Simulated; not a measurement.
**InTe: Boltzmann equation against the high-temperature formula (computed with an electronic-structure code)**

Space group Fm-3m (No. 225), 2 atoms in the cell of the first input below: a = 4.355 Å, b = 4.355 Å, c = 4.355 Å, α = 60.00°, β = 60.00°, γ = 60.00°.

The structure is a measured one, not always of the ambient phase, relaxed without spin–orbit coupling to zero pressure (pressure -0.1 GPa with this functional, without spin–orbit coupling). Functional: PBEsol.

Input:

```yaml
crystal:
  lattice:
    - [0.0, 3.0794393716, 3.0794393716]
    - [3.0794393716, 0.0, 3.0794393716]
    - [3.0794393716, 3.0794393716, 0.0]
  atoms:
    - { symbol: In, position: [0.0, 0.0, 0.0] }
    - { symbol: Te, position: [0.5, 0.5, 0.5] }
basis:
  ecutwfc: 420
  ecutrho_ratio: 4
kpoints:
  mp_grid: { grid: [10, 10, 10] }
hamiltonian:
  xc: pbesol
scf:
  occupations: { method: methfessel_paxton, width: 0.2 }
output: {}
phonons:
  supercell: [2, 2, 2]
  qpath:
    path:
      - [[0.0, 0.0, 0.0], [0.5, 0.0, 0.5], [0.625, 0.25, 0.625]]
      - [[0.375, 0.375, 0.75], [0.0, 0.0, 0.0], [0.5, 0.5, 0.5], [0.5, 0.25, 0.75], [0.5, 0.0, 0.5]]
    npoints: 6
  electrical_resistivity: { mesh: [20, 20, 20], temperatures: [50, 100, 200, 300, 500] }
  superconductivity: { mesh: [20, 20, 20], eliashberg_equations: false }
```

```bash
dft run input.yaml --threads 8 --pin off --max-ram 15360MiB --backend cpu --events-out ev --progress --plain --runs-dir out
```

Time: 40 s on 8 threads of Intel(R) Xeon(R) Platinum 8488C (Sapphire Rapids) (shared host), peak memory 3.3 GiB.

λ_tr,xx from the finest mesh down: 0.739, 0.740, 0.875. The next coarser mesh moves the resistivity at 300 K by 7 % along the axis that moves most.

The run gives λ_tr,xx = 0.739 and a Drude plasma energy ħω_p,xx = 6.72 eV.

Q: Estimate the resistivity along x at 300 K from the high-temperature formula.

A: ħ/τ = 2π λ_tr k_B T = 0.1200 eV and ρ = 1/(ε0 ω_p² τ) = 19.76 μΩ cm. The Boltzmann solution gives 19.30 μΩ cm, so the estimate is 2 % high, which is less than the mesh moves the solution along x.

| T (K) | ρ_xx (μΩ cm) | ρ_zz (μΩ cm) | formula, xx | R_H, field along x, y or z (10⁻¹¹ m³/C) |
| --- | --- | --- | --- | --- |
| 50 | 2.10 | 2.10 | 3.29 | -34.9 |
| 100 | 5.83 | 5.83 | 6.59 | -32.8 |
| 200 | 12.67 | 12.67 | 13.17 | -32.7 |
| 300 | 19.30 | 19.30 | 19.76 | -32.7 |
| 500 | 32.49 | 32.49 | 32.93 | -33.1 |

At 300 K the next coarser mesh moves R_H by up to 2 %.

At 50 K the solution is 0.64 times the linear formula, and at 500 K 0.99 times. The formula is meant for temperatures above the phonon energies and for bands that vary little within k_B T.

Caveats: melting below the highest temperature wasn't checked; no spin-orbit coupling, which matters for these elements; not converged in the fine mesh; small supercell, couplings not converged in it.

The Boltzmann resistivity approaches the linear formula from below as temperature rises, with the ratio going from 0.64 at 50 K to 0.99 at 500 K. On cooling, the phonons that scatter electrons through large angles freeze out, so resistivity falls faster than linearly; once all modes are thermally populated, their occupation and the scattering rate grow in proportion to temperature. Because both results rest on the same electron–phonon coupling and Fermi velocities, their agreement supports the high-temperature approximation, not the absolute resistivity.

The negative Hall coefficient indicates electron-like transport, and its size is close to that of a single carrier per formula unit. This fits formally divalent indium, whose one remaining s electron would half-fill an antibonding In s–Te p band. The metallicity therefore belongs to the rocksalt phase, known from high pressure, where all indium sites are equivalent. It doesn't carry over to ambient InTe, in which indium disproportionates into monovalent and trivalent sites and a gap opens.
